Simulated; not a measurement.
# Li₃InBr₆ — coordination and Li-6 quadrupole coupling

Cell: a Materials Project structure (computed, not necessarily an observed phase), taken as it stands.

Space group C2/c (No. 15); a = 6.7537, b = 11.6757, c = 13.0224 Å, β = 100.44°.

```csv
site,Wyckoff,site symmetry,x,y,z
Li1,8f,1,0.7391,0.9200,0.9997
Li2,4e,2,0.5000,0.0935,0.7500
In,4d,-1,0.2500,0.7500,0.0000
Br9,8f,1,0.3825,0.2471,0.8812
Br10,8f,1,0.8643,0.0851,0.8798
Br11,8f,1,0.3733,0.9161,0.8790
```

One atom of each set is listed; the run and its k-mesh use a cell of 20 atoms with edges of 6.74, 6.74, 13.02 Å.

Computed with an electronic-structure code: DFT, PBE, plane waves and PAW, scalar-relativistic, 420 eV cutoff, Γ-centred 5×5×3 k-points, Fermi–Dirac smearing 0.02 eV.

Q(Li-6) = -0.8080 mb.

**Question.** Order the Li environments from the weakest to the strongest quadrupole coupling.
A. Li1: 6 Br at 2.68–2.85 Å
B. Li2: 6 Br at 2.69–2.89 Å

**Answer.** A (0.000 MHz, η = 0.69), B (0.001 MHz, η = 0.42).

Run time: the run behind this (20 atoms in its input) took 94 s (wall time) on one thread of Arm Neoverse V2. The host was shared with other jobs. The program was a development build.
